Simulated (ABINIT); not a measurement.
LaSb:

```xyz
2
Lattice="0.0000 3.2450 3.2450 3.2450 0.0000 3.2450 3.2450 3.2450 0.0000" Properties=species:S:1:pos:R:3 pbc="T T T"
La    0.0000    0.0000    0.0000
Sb    3.2450    3.2450    3.2450
```

Base run:

```yaml
Program: ABINIT 10.8.3 (patched build)
Functional: r2SCAN
Potentials_or_basis: JTH PAW PBE v2.0
Cutoff: 653 eV
k_mesh: 7 × 7 × 7
Occupations: fermi-dirac, width 0.05 eV
Spin: no spin polarisation
```

Its results: band gap on the k mesh none (metal or under the smearing width); pressure 2.0 GPa.

Task: After a change of settings the same cell gave: band gap on the k mesh none (metal or under the smearing width); pressure 0.9 GPa. Which change was it?
A. functional from r2SCAN to PBEsol; potentials or basis from JTH PAW PBE v2.0 to PseudoDojo NC SR PBEsol v0.4.1 standard; cutoff from 653 eV to 1497 eV
B. potentials or basis from JTH PAW PBE v2.0 to SG15 NC PBE v1.2; cutoff from 653 eV to 980 eV
C. potentials or basis from JTH PAW PBE v2.0 to unnamed-code PAW PBE default generated set, frozen core; cutoff from 653 eV to 490 eV; fine-grid cutoff from 1251.72 eV to 979.61 eV

Result: B.

Caveats: the PAW data sets were made with another functional, which shifts forces and pressure a little (some runs); the potentials were made for another functional, which shifts forces and pressure (some runs).

Wall-clock times with 2 atoms in the input: r2SCAN single point (4 runs), 33 s to 21 min each on 4 MPI ranks of Intel Xeon 6975P-C (Granite Rapids); PBEsol single point, 85 s on 4 MPI ranks of AMD EPYC 9R45 (Zen 5). Launch command: `mpirun --bind-to none -np 4 abinit run.abi > log 2>&1`. The times give a sense of scale, and aren't a controlled comparison. The hosts were shared with other jobs, which can slow a run.
